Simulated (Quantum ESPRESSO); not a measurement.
Crystal: BaSi2.

```xyz
3
Lattice="4.0620 0.0000 0.0000 -2.0310 3.5178 0.0000 0.0000 0.0000 5.4091" Properties=species:S:1:pos:R:3 pbc="T T T"
Ba    0.0000    0.0000    0.0000
Si    0.0000    2.3452    2.3571
Si    2.0310    1.1726    3.0520
```

The cell is a database's computed one.

- Program: Quantum ESPRESSO 7.5
- Task: phonon dispersion
- Functional: PBEsol
- Potentials or basis: PseudoDojo 0.4.1 SR PBEsol standard
- Cutoff: 599 eV
- Density cutoff: 2395 eV
- k mesh: 6 × 6 × 4
- Occupations: methfessel-paxton, width 0.272 eV
- Spin: no spin polarisation
- Mixing beta: 0.5
- Most SCF iterations: 120
- SCF threshold: 6e-10 Ry
- q mesh: 2 × 2 × 2

The cell and the atoms were relaxed first, to 24.51 Å³/atom (a = 4.058 Å, b = 4.058 Å, c = 5.155 Å, α = 90.00°, β = 90.00°, γ = 120.00°), and the response was taken there.

```
Ba Si
1.0
     4.05842    0.00000    0.00000
    -2.02921    3.51470    0.00000
     0.00000    0.00000    5.15496
Ba Si
1 2
Direct
  0.00000 0.00000 0.00000
  0.33333 0.66667 0.44425
  0.66667 0.33333 0.55575
```

Task: Is this structure dynamically stable at this level, and how far does the spectrum reach?

Result: Yes, as far as this q mesh shows: no mode on the path is imaginary. The highest frequency is 420 cm⁻¹.

Phonon frequencies at the corners of the path (cm⁻¹, interpolated; i marks imaginary ones):
| point | frequencies |
| --- | --- |
| Γ | 0 0 0 147 147 183 218 420 420 |
| M | 87 93 98 166 170 179 318 337 385 |
| K | 90 90 92 175 175 209 316 316 383 |
| A | 84 84 91 127 127 175 185 417 417 |
| L | 78 79 104 171 177 184 319 330 381 |
| H | 92 99 99 176 176 206 316 316 377 |

Harmonic thermodynamics per atom at this volume (zero-point energy 37.0 meV, Debye temperature from the second moment 426 K):
```csv
T (K),free energy (meV),entropy (k_B),heat capacity Cv (k_B)
50,36.5,0.40,0.83
100,32.9,1.27,1.71
200,15.3,2.74,2.47
298.15,-12.5,3.78,2.73
500,-92.0,5.24,2.90
800,-246.7,6.62,2.96
```

Phonon states per cell in windows of 20 cm⁻¹ (negative: imaginary):
| from (cm⁻¹) | total | Ba | Si |
| --- | --- | --- | --- |
| 0 | 0.00 | 0.00 | 0.00 |
| 20 | 0.03 | 0.02 | 0.01 |
| 40 | 0.13 | 0.10 | 0.03 |
| 60 | 0.58 | 0.49 | 0.09 |
| 80 | 2.22 | 2.04 | 0.18 |
| 100 | 0.13 | 0.12 | 0.01 |
| 120 | 0.04 | 0.00 | 0.04 |
| 140 | 0.43 | 0.05 | 0.38 |
| 160 | 1.77 | 0.16 | 1.61 |
| 180 | 0.66 | 0.08 | 0.59 |
| 200 | 0.13 | 0.00 | 0.13 |
| 220 | 0.14 | 0.00 | 0.14 |
| 240 | 0.14 | 0.00 | 0.14 |
| 260 | 0.16 | 0.00 | 0.15 |
| 280 | 0.21 | 0.00 | 0.21 |
| 300 | 0.26 | 0.00 | 0.26 |
| 320 | 0.18 | 0.00 | 0.17 |
| 340 | 0.26 | 0.00 | 0.26 |
| 360 | 0.21 | 0.00 | 0.21 |
| 380 | 0.92 | 0.00 | 0.92 |
| 400 | 0.45 | 0.00 | 0.45 |

A q mesh this small can miss soft modes between its points.

Caveat: the k mesh is coarse; the mesh is thin for the phonons of a metal; this release of the barium file is off; the q mesh is small, so phonon branches between its points and thermal values are rough.

Timing: the Quantum ESPRESSO run behind this needed 32 min on one thread of Arm Neoverse V1. The host was shared with other jobs.
